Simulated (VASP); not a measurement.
# EuS (Fm-3m) in VASP: a series of runs, part 2 of 2

VASP 6.6.1. The steps go on from the part before.

## 3. Band structure, BLYP, collinear spin, ferromagnetic start

The input, INCAR:

```
SYSTEM = EuS
AGGAC = 1.0
AGGAX = 1.0
ALDAC = 0.0
ALDAX = 1.0
ALGO = Normal
EDIFF = 1E-6
ENCUT = 520
GGA = B5
ISIF = 2
ISMEAR = -1
ISPIN = 2
LASPH = .TRUE.
LCHARG = .FALSE.
LMAXMIX = 6
LORBIT = 11
LREAL = .FALSE.
LWAVE = .FALSE.
MAGMOM = 7 0
NBANDS = 22
NELM = 100
PREC = Accurate
SIGMA = 0.05
```

The input, KPOINTS:

```
k-points
0
G
  8 8 8
  0 0 0
```

The input, POSCAR:

```
EuS
1.0
    0.0000000000      2.9785000000      2.9785000000
    2.9785000000      0.0000000000      2.9785000000
    2.9785000000      2.9785000000      0.0000000000
Eu S
1 1
Direct
    0.0000000000      0.0000000000      0.0000000000
    0.5000000000      0.5000000000      0.5000000000
```

The input, KPOINTS_OPT:

```
path GXWKGLUWLK,UX
20
line-mode
reciprocal
 0.0000000000  0.0000000000  0.0000000000  G
 0.5000000000  0.0000000000  0.5000000000  X

 0.5000000000  0.0000000000  0.5000000000  X
 0.5000000000  0.2500000000  0.7500000000  W

 0.5000000000  0.2500000000  0.7500000000  W
 0.3750000000  0.3750000000  0.7500000000  K

 0.3750000000  0.3750000000  0.7500000000  K
 0.0000000000  0.0000000000  0.0000000000  G

 0.0000000000  0.0000000000  0.0000000000  G
 0.5000000000  0.5000000000  0.5000000000  L

 0.5000000000  0.5000000000  0.5000000000  L
 0.6250000000  0.2500000000  0.6250000000  U

 0.6250000000  0.2500000000  0.6250000000  U
 0.5000000000  0.2500000000  0.7500000000  W

 0.5000000000  0.2500000000  0.7500000000  W
 0.5000000000  0.5000000000  0.5000000000  L

 0.5000000000  0.5000000000  0.5000000000  L
 0.3750000000  0.3750000000  0.7500000000  K

 0.6250000000  0.2500000000  0.6250000000  U
 0.5000000000  0.0000000000  0.5000000000  X
```

Potentials or basis: VASP PAW PBE potentials, release 64 (Eu, S).

On the command line:

```sh
$ cat potpaw_PBE.64/Eu/POTCAR potpaw_PBE.64/S/POTCAR > POTCAR
$ mpirun -np 1 vasp_std > vasp.out
```

OUTCAR:

```text
SYSTEM = EuS
   EDIFF = 1E-6
   ENCUT = 520
   GGA = B5
   ISIF = 2
   ISMEAR = -1
   ISPIN = 2
   LASPH = .TRUE.
   LORBIT = 11
   LREAL = .FALSE.
   NELM = 100
   PREC = Accurate

 ion  position               nearest neighbor table
   1  0.000  0.000  0.000-   2 2.98   2 2.98   2 2.98   2 2.98   2 2.98   2 2.98
   2  0.500  0.500  0.500-   1 2.98   1 2.98   1 2.98   1 2.98   1 2.98   1 2.98

  LATTYP: Found a face centered cubic cell.
 ALAT       =     5.9570000000

  Lattice vectors:

 A1 = (   0.0000000000,   2.9785000000,   2.9785000000)
 A2 = (   2.9785000000,   0.0000000000,   2.9785000000)
 A3 = (   2.9785000000,   2.9785000000,   0.0000000000)

Analysis of symmetry for initial positions (statically):
=====================================================================
 Subroutine PRICEL returns:
 Original cell was already a primitive cell.

 Routine SETGRP: Setting up the symmetry group for a
 face centered cubic supercell.

 Subroutine GETGRP returns: Found 48 space group operations
 (whereof 48 operations were pure point group operations)
 out of a pool of 48 trial point group operations.

The static configuration has the point symmetry O_h .

Analysis of symmetry for dynamics (positions and initial velocities):
=====================================================================
 Subroutine PRICEL returns:
 Original cell was already a primitive cell.

 Routine SETGRP: Setting up the symmetry group for a
 face centered cubic supercell.

 Subroutine GETGRP returns: Found 48 space group operations
 (whereof 48 operations were pure point group operations)
 out of a pool of 48 trial point group operations.

The dynamic configuration has the point symmetry O_h .

Analysis of structural, dynamic, and magnetic symmetry:
=====================================================================
 Subroutine PRICEL returns:
 Original cell was already a primitive cell.

 Routine SETGRP: Setting up the symmetry group for a
[... 149 lines left out ...]
  ---------------------------------------------------
  free energy    TOTEN  =       -18.58908779 eV

  energy without entropy =      -18.57929701  energy(sigma->0) =      -18.58419240

 E-fermi :   4.8142     XC(G=0):  -9.0932

 val. band max:        4.7926638639   @ k =   0.3750   0.3750   0.0000
 cond. band min:       4.8392832210   @ k =   0.0000   0.0000   0.0000
 fundamental gap:      0.0466193571
 Fermi energy:         4.8142425868

 spin component 1

 k-point     1 :       0.0000    0.0000    0.0000
  band No.  band energies     occupation
      1     -36.5867      1.00000
      2     -15.4403      1.00000
      3     -15.4403      1.00000
      4     -15.4403      1.00000
      5      -8.7193      1.00000
      6       1.9597      1.00000
[... 589 lines left out ...]
     21      11.0092      0.00000
     22      11.8427      0.00000

 [... further k-points ...]

 spin component 2

 k-point     1 :       0.0000    0.0000    0.0000
  band No.  band energies     occupation
      1     -33.6850      1.00000
      2     -13.3150      1.00000
      3     -13.3150      1.00000
      4     -13.3150      1.00000
      5      -8.7169      1.00000
      6       2.1062      1.00000
[... 589 lines left out ...]
     21      11.8731      0.00000
     22      12.6091      0.00000

 [... further k-points ...]

------------------------ aborting loop because EDIFF is reached ----------------------------------------

  FORCE on cell =-STRESS in cart. coord.  units (eV):
  Direction    XX          YY          ZZ          XY          YZ          ZX
  --------------------------------------------------------------------------------------
  -------------------------------------------------------------------------------------
  Total        0.1712895      0.1712895      0.1712895      0.0000000      0.0000000     -0.0000000
  in kB        5.1930031      5.1930031      5.1930031      0.0000000      0.0000000     -0.0000000
  external PRESSURE =       5.1930031 kB  Pullay stress =       0.0000000 kB

 VOLUME and BASIS-vectors are now :
 -----------------------------------------------------------------------------
  energy-cutoff  :      520.00
  volume of cell :       52.85
      direct lattice vectors                 reciprocal lattice vectors
     0.000000000  2.978500000  2.978500000    -0.167869733  0.167869733  0.167869733
     2.978500000  0.000000000  2.978500000     0.167869733 -0.167869733  0.167869733
     2.978500000  2.978500000  0.000000000     0.167869733  0.167869733 -0.167869733

 POSITION                                       TOTAL-FORCE (eV/Angst)
 -----------------------------------------------------------------------------------
      0.00000      0.00000      0.00000         0.000000     -0.000000      0.000000
      2.97850      2.97850      2.97850        -0.000000      0.000000     -0.000000
 -----------------------------------------------------------------------------------
    total drift:                                0.000000     -0.000000     -0.000000

  FREE ENERGIE OF THE ION-ELECTRON SYSTEM (eV)
  ---------------------------------------------------
  free  energy   TOTEN  =       -18.5890877865 eV

  energy  without entropy=      -18.5792970077  energy(sigma->0) =      -18.58419240

 total charge

# of ion       s       p       d       f       tot
--------------------------------------------------
    1        2.026   5.746   0.307   6.677  14.756
    2        1.326   2.460   0.000   0.000   3.786
--------------------------------------------------
tot          3.352   8.206   0.307   6.677  18.542

 magnetization (x)

# of ion       s       p       d       f       tot
--------------------------------------------------
    1       -0.014  -0.105   0.083   6.646   6.610
    2       -0.005  -0.048   0.000   0.000  -0.053
--------------------------------------------------
tot         -0.019  -0.152   0.083   6.646   6.558
```

OSZICAR:

```text
N       E                     dE             d eps       ncg     rms          rms(c)
DAV:   1     0.141687941321E+03    0.14169E+03   -0.87500E+03  3604   0.440E+03
DAV:   2     0.596655514771E+01   -0.13572E+03   -0.12024E+03  3548   0.375E+02
DAV:   3    -0.140980708548E+02   -0.20065E+02   -0.19662E+02  3712   0.108E+02
DAV:   4    -0.164873546053E+02   -0.23893E+01   -0.23754E+01  4854   0.240E+01
DAV:   5    -0.165891418995E+02   -0.10179E+00   -0.10167E+00  4252   0.682E+00    0.299E+01
DAV:   6    -0.199708234450E+02   -0.33817E+01   -0.35511E+00  3316   0.219E+01    0.190E+01
DAV:   7    -0.186941614460E+02    0.12767E+01   -0.34398E+00  3576   0.306E+01    0.113E+01
DAV:   8    -0.186269944560E+02    0.67167E-01   -0.19594E+00  3208   0.220E+01    0.869E+00
DAV:   9    -0.185977916042E+02    0.29203E-01   -0.17319E-01  4314   0.607E+00    0.335E+00
DAV:  10    -0.185891867232E+02    0.86049E-02   -0.81015E-02  3828   0.470E+00    0.300E+00
[... 75 further cycles ...]
DAV:   2    -0.681384384298E+03   -0.33735E+04     3302
DAV:   3    -0.115201625623E+04   -0.47063E+03     3624
DAV:   4    -0.118765297132E+04   -0.35637E+02     4136
DAV:   5    -0.119003348662E+04   -0.23805E+01     4014
DAV:   6    -0.119021199310E+04   -0.17851E+00     3550
DAV:   7    -0.119022424981E+04   -0.12257E-01     3750
DAV:   8    -0.119022490967E+04   -0.65986E-03     3508
DAV:   9    -0.119022496367E+04   -0.53993E-04     3424
DAV:  10    -0.119022496723E+04   -0.35629E-05     2092
DAV:  11    -0.119022496749E+04   -0.26277E-06     1678
```

Wall time 4.8 min (1 thread of AMD EPYC 9R45 (Zen 5), shared host); peak memory 0.23 GiB.

What came out:

| Property | Result |
| --- | --- |
| Free energy | -18.5891 eV |
| Pressure | 0.5 GPa |
| Band gap along the path | none (metal or under the smearing width) |
| Net moment | 6.97 μB per cell |
| Site moments | Eu +6.61; S -0.05 μB |
| Valence electrons inside the program's atomic spheres | Eu 14.76; S 3.79 |

Caveat: the PAW data sets were made with another functional, which shifts forces and pressure a little; spin-orbit coupling is left out, which moves the levels of the heavy elements; a cell with one magnetic atom can't hold antiferromagnetic order, which such compounds often take; without U or exact exchange the f levels are misplaced, which can close gaps and shift moments and volumes.

## 4. Band structure, PW91, collinear spin, ferromagnetic start

POSCAR is that of step 3.

The input, INCAR.step1:

```
PREC = Accurate ; ENCUT = 520
EDIFF = 1E-6 ; ISMEAR = -1
SIGMA = 0.05 ; LREAL = False
LASPH = True ; NELM = 120
ALGO = Fast ; ISIF = 2
LWAVE = False ; LCHARG = True
ISPIN = 2 ; MAGMOM = 7 0
LORBIT = 11 ; LMAXMIX = 6
GGA = 91
```

The input, KPOINTS.step1:

```
regular mesh
0
Gamma
  8 8 8
```

The input, INCAR.step2:

```
PREC = Accurate ; ENCUT = 520
EDIFF = 1E-6 ; ISMEAR = 0
SIGMA = 0.05 ; LREAL = False
LASPH = True ; NELM = 120
ALGO = Fast ; ISIF = 2
LWAVE = False ; LCHARG = False
ISPIN = 2 ; MAGMOM = 7 0
LORBIT = 11 ; LMAXMIX = 6
GGA = 91 ; ICHARG = 11
```

The input, KPOINTS.step2:

```
path GXWKGLUWLK,UX
20
line-mode
reciprocal
 0.0000000000  0.0000000000  0.0000000000  G
 0.5000000000  0.0000000000  0.5000000000  X

 0.5000000000  0.0000000000  0.5000000000  X
 0.5000000000  0.2500000000  0.7500000000  W

 0.5000000000  0.2500000000  0.7500000000  W
 0.3750000000  0.3750000000  0.7500000000  K

 0.3750000000  0.3750000000  0.7500000000  K
 0.0000000000  0.0000000000  0.0000000000  G

 0.0000000000  0.0000000000  0.0000000000  G
 0.5000000000  0.5000000000  0.5000000000  L

 0.5000000000  0.5000000000  0.5000000000  L
 0.6250000000  0.2500000000  0.6250000000  U

 0.6250000000  0.2500000000  0.6250000000  U
 0.5000000000  0.2500000000  0.7500000000  W

 0.5000000000  0.2500000000  0.7500000000  W
 0.5000000000  0.5000000000  0.5000000000  L

 0.5000000000  0.5000000000  0.5000000000  L
 0.3750000000  0.3750000000  0.7500000000  K

 0.6250000000  0.2500000000  0.6250000000  U
 0.5000000000  0.0000000000  0.5000000000  X
```

On the command line:

```sh
$ cat potpaw_PBE.64/Eu/POTCAR potpaw_PBE.64/S/POTCAR > POTCAR
$ cp INCAR.step1 INCAR
$ cp KPOINTS.step1 KPOINTS
$ mpirun -np 1 vasp_std > vasp.out
$ cp INCAR.step2 INCAR
$ cp KPOINTS.step2 KPOINTS
$ mpirun -np 1 vasp_std > vasp.out
```

Wall time 16 min (1 thread of AMD EPYC 9R45 (Zen 5), shared host); peak memory 0.43 GiB.

Results (log left out):

```
Band gap along the path : none (metal or under the smearing width)
Net moment              : 6.97 μB per cell
```

Levels at the corners of the path, in eV from the Fermi level:
Spin up:
```csv
point,band 13,band 14,band 15,band 16,band 17,band 18
Γ,0.03,0.03,0.03,0.84,1.07,1.07
X,-0.34,-0.30,-0.11,-0.11,3.06,3.24
X,-0.34,-0.30,-0.11,-0.11,3.06,3.28
W,-0.31,-0.30,-0.27,1.90,1.90,3.57
W,-0.31,-0.30,-0.27,1.90,1.91,3.57
K,-0.33,-0.30,-0.23,0.79,3.80,4.05
K,-0.33,-0.30,-0.23,0.79,3.68,4.07
Γ,0.03,0.03,0.03,0.84,1.07,1.59
Γ,0.03,0.03,0.03,0.85,1.06,1.07
L,-0.32,-0.29,-0.27,2.97,3.21,3.63
L,-0.32,-0.29,-0.27,2.97,3.21,3.63
U,-0.33,-0.30,-0.23,0.79,3.69,4.08
U,-0.33,-0.30,-0.23,0.79,3.78,4.14
W,-0.31,-0.30,-0.27,1.91,1.95,3.58
W,-0.31,-0.30,-0.27,1.90,1.94,3.60
L,-0.32,-0.29,-0.27,2.97,3.21,3.63
L,-0.32,-0.29,-0.27,2.97,3.21,3.63
K,-0.33,-0.30,-0.23,0.79,3.71,4.06
U,-0.33,-0.30,-0.23,0.79,3.73,4.06
X,-0.34,-0.30,-0.11,-0.11,3.06,3.24
```
Spin down:
```csv
point,band 6,band 7,band 8,band 9,band 10,band 11
Γ,-2.63,-2.63,-2.63,1.39,1.77,1.77
X,-3.76,-2.98,-2.98,-0.21,3.88,3.88
X,-3.76,-2.98,-2.98,-0.21,3.88,3.88
W,-3.97,-3.56,-3.56,2.15,2.15,4.03
W,-3.97,-3.56,-3.56,2.15,2.15,4.03
K,-3.96,-3.69,-3.38,1.07,3.61,3.96
K,-3.96,-3.69,-3.38,1.07,3.61,3.96
Γ,-2.63,-2.63,-2.63,1.39,1.77,1.77
Γ,-2.63,-2.63,-2.63,1.39,1.77,1.77
L,-5.15,-3.77,-3.77,2.78,3.89,3.89
L,-5.15,-3.77,-3.77,2.78,3.89,3.89
U,-3.96,-3.69,-3.38,1.07,3.61,3.96
U,-3.96,-3.69,-3.38,1.07,3.61,3.96
W,-3.97,-3.56,-3.56,2.15,2.15,4.03
W,-3.97,-3.56,-3.56,2.15,2.15,4.03
L,-5.15,-3.77,-3.77,2.78,3.89,3.89
L,-5.15,-3.77,-3.77,2.78,3.89,3.89
K,-3.96,-3.69,-3.38,1.07,3.61,3.96
U,-3.96,-3.69,-3.38,1.07,3.61,3.96
X,-3.76,-2.98,-2.98,-0.21,3.88,3.88
```

Caveat: the log is that of the step along the path at fixed density, whose energy, stress, charges and moments have no meaning; the PAW data sets were made with another functional, which shifts forces and pressure a little; spin-orbit coupling is left out, which moves the levels of the heavy elements; a cell with one magnetic atom can't hold antiferromagnetic order, which such compounds often take; without U or exact exchange the f levels are misplaced, which can close gaps and shift moments and volumes.

## 5. Summary

| level | pressure (GPa) | moment (μB) |
| --- | --- | --- |
| revPBE | -1.0 | 6.99 |
| BLYP | 0.5 | 6.97 |
| PW91 | - | 6.97 |

Alike in all rows: task band structure; potentials or basis VASP PAW PBE potentials, release 64 (Eu, S); spin collinear, ferromagnetic start; cell as given; k mesh 8 × 8 × 8; cutoff (eV) 520; smearing fermi-dirac 0.05 eV.

Caveats: the PAW data sets were made with another functional, which shifts forces and pressure a little; spin-orbit coupling is left out, which moves the levels of the heavy elements; a cell with one magnetic atom can't hold antiferromagnetic order, which such compounds often take; without U or exact exchange the f levels are misplaced, which can close gaps and shift moments and volumes.

Absolute energies hang on the potentials; compare differences alone.

## 6. Against experiment

Step 2. Against the measured gap of EuS, 1.72 eV (optical; 300 K; powder; “Crystal-field mediated electronic transitions of EuS up to 35 GPa”, 2022, pmc:8786971), the calculated 0.00 eV is off by -1.72 eV. So large a miss can be the level of theory's own, or it may mean another phase, state or a wrong row. Spin-orbit coupling on Eu is left out. The value is that of revPBE, without temperature or zero-point motion. Semilocal functionals fall short of measured gaps as a rule. The run's magnetic order (collinear spin, ferromagnetic start) needn't be the measured crystal's.

Step 3. Measured gap of EuS: 1.72 eV (optical; 300 K; powder; “Crystal-field mediated electronic transitions of EuS up to 35 GPa”, 2022, pmc:8786971). This calculation gives 0.00 eV (-1.72 eV). So large a miss can be the level of theory's own, or it may mean another phase, state or a wrong row. Spin-orbit coupling on Eu is left out. The value is that of BLYP, without temperature or zero-point motion. Semilocal functionals fall short of measured gaps as a rule. The run's magnetic order (collinear spin, ferromagnetic start) needn't be the measured crystal's.

Step 4. A measured gap of EuS is 1.72 eV (optical; 300 K; powder; “Crystal-field mediated electronic transitions of EuS up to 35 GPa”, 2022, pmc:8786971); the calculated 0.00 eV misses it by -1.72 eV. So large a miss can be the level of theory's own, or it may mean another phase, state or a wrong row. Spin-orbit coupling on Eu is left out. The value is that of PW91, without temperature or zero-point motion. Semilocal functionals fall short of measured gaps as a rule. The run's magnetic order (collinear spin, ferromagnetic start) needn't be the measured crystal's.
